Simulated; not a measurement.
# Ta2CS2: short molecular dynamics at 300 K

All numbers below come from DFT PBEsol, scalar-relativistic, plane waves, PAW. Cutoff 420 eV, shifted (0.0, 0.0, 0.5 steps) 3×3×4 k-points, Fermi–Dirac smearing of 0.05 eV. The mesh is coarse. Spin–orbit coupling is left out, which matters for the heavy elements here. No spin polarisation.

20 atoms, starting at 1.03 times the perfect crystal's volume (space group R-3m); Langevin thermostat at 300 K (friction 0.02 fs⁻¹), fixed cell; 138 steps of 2 fs. The run is short and not equilibrated. The crystal has no gap, and so coarse a mesh can leave errors of tens of meV/atom and of a GPa or more.

First frame:

```
CELL_PARAMETERS angstrom
-6.56209 0.00000 0.00000
-3.28104 5.68293 0.00000
-3.28104 1.89431 -8.75718
ATOMIC_POSITIONS crystal
Ta 0.12914 0.62746 0.11944
Ta 0.17211 0.11299 0.11091
Ta 0.62834 0.62658 0.10707
Ta 0.62348 0.11589 0.12848
Ta 0.87960 0.38284 0.86085
Ta 0.87872 0.86844 0.85062
Ta 0.37696 0.36950 0.85698
Ta 0.38389 0.88698 0.85054
C 0.54363 0.00769 0.95785
C 0.51541 0.50032 0.97636
C 0.98739 0.03304 0.99320
C 0.00715 0.51063 0.96494
S 0.26337 0.77084 0.67363
S 0.29672 0.30700 0.65676
S 0.75812 0.76230 0.68103
S 0.77912 0.27198 0.68436
S 0.74558 0.20224 0.31374
S 0.72750 0.72012 0.29450
S 0.22558 0.23132 0.29119
S 0.25574 0.70813 0.28528
```

| Property | Result |
| --- | --- |
| Mean temperature over the second half | 362 K |
| Mean pressure over the second half (kinetic part included) | -2.1 GPa |
| Mean potential energy above the perfect crystal (relaxed, at volume ratio 1; besides heat the difference comes from the volume, 3 % larger; the free energy holds the electrons' entropy) | 50 meV/atom |
| Mean-square drift of C from first to last step (mean shift of all atoms removed) | 0.05 Å² |
| Mean-square drift of S from first to last step (mean shift of all atoms removed) | 0.04 Å² |
| Mean-square drift of Ta from first to last step (mean shift of all atoms removed) | 0.02 Å² |

Pair distribution functions g(r), second half of the run, up to half the cell's height:

```
r (Å) C-Ta S-Ta
 1.95   0.0   0.0
 2.05   0.4   0.0
 2.15  13.9   0.0
 2.25  19.9   0.0
 2.35   5.2   1.4
 2.45   0.0   7.4
 2.55   0.0   5.9
 2.65   0.0   1.0
```

Along the run (potential energy from its first value; pressure with the kinetic part):

```
t (fs) T (K)  ΔE_pot (meV/atom) P (GPa)
   0.0    285                0.0      5.3
  10.0    663              -68.0      3.8
  20.0    618              -91.5      2.6
  30.0    549              -97.0      1.5
  40.0    678             -113.3      0.1
  50.0    437              -92.8     -0.7
  60.0    551             -104.7     -2.1
  70.0    547             -109.3     -3.1
  80.0    455             -112.6     -2.8
  90.0    460             -116.0     -2.1
 100.0    369             -104.8     -0.5
 110.0    420             -113.4      1.2
 120.0    450             -117.8      2.2
 130.0    423             -120.6      1.8
 140.0    398             -117.4      0.4
 150.0    285             -105.8     -0.8
 160.0    402             -116.9     -1.3
 170.0    415             -117.5     -1.0
 180.0    412             -120.4     -0.6
 190.0    406             -118.7     -0.7
 200.0    305             -105.7     -0.6
 210.0    352             -110.9     -1.2
 220.0    375             -114.0     -2.3
 230.0    401             -117.6     -3.7
 240.0    485             -124.9     -4.5
 250.0    325             -114.1     -4.4
 260.0    282             -112.0     -4.1
 270.0    384             -124.5     -3.9
```

Cost: 1 run of about 53 core-minutes (earlier runs that led there not counted), on Intel Xeon 6975P-C (Granite Rapids) (shared hosts).